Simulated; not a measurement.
Space group R-3m:H (No. 166). a = 3.179 Å, b = 3.179 Å, c = 16.423 Å, α = 90.00°, β = 90.00°, γ = 120.00°
```
atom site symmetry x y z
  Na    3b       -3m  0.6667  0.3333  0.8333
  Sc    3a       -3m  0.0000  0.0000  0.0000
   O    6c        3m  0.3333  0.6667  0.9324
```

Equation of state of this NaScO$_{2}$ structure (not necessarily the ground state), with shape and atoms relaxed at each volume where symmetry leaves them free. All numbers below come from DFT PBE, scalar-relativistic, plane waves, PAW.

Plane waves to 420 eV, a k mesh through Γ of 9×9×9 on the computed 4-atom cell and Gaussian smearing (0.02 eV); no spin polarisation.

```json
{"V (Å³/atom)": "10.542", "E − E(largest V) (meV/atom)": "36.65", "P (GPa)": "17.06", "gap on mesh (eV)": "4.09"}
{"V (Å³/atom)": "10.902", "E − E(largest V) (meV/atom)": "4.60", "P (GPa)": "11.69", "gap on mesh (eV)": "4.09"}
{"V (Å³/atom)": "11.261", "E − E(largest V) (meV/atom)": "-16.36", "P (GPa)": "7.15", "gap on mesh (eV)": "4.08"}
{"V (Å³/atom)": "11.621", "E − E(largest V) (meV/atom)": "-27.93", "P (GPa)": "3.30", "gap on mesh (eV)": "4.08"}
{"V (Å³/atom)": "11.980", "E − E(largest V) (meV/atom)": "-31.53", "P (GPa)": "0.01", "gap on mesh (eV)": "4.07"}
{"V (Å³/atom)": "12.339", "E − E(largest V) (meV/atom)": "-28.36", "P (GPa)": "-2.77", "gap on mesh (eV)": "4.06"}
{"V (Å³/atom)": "12.699", "E − E(largest V) (meV/atom)": "-19.44", "P (GPa)": "-5.14", "gap on mesh (eV)": "4.04"}
{"V (Å³/atom)": "13.178", "E − E(largest V) (meV/atom)": "0.00", "P (GPa)": "-7.76", "gap on mesh (eV)": "4.02"}
```

Q: Fit a third-order Birch–Murnaghan equation to E(V).

A: V0 = 11.98 Å³/atom, B0 = 100 GPa, B0' = 4.4.

Cost: 8 runs of about 5.2 core-minutes in all, on Intel Xeon Processor @ 2.50GHz (Skylake/Cascade Lake) (shared hosts).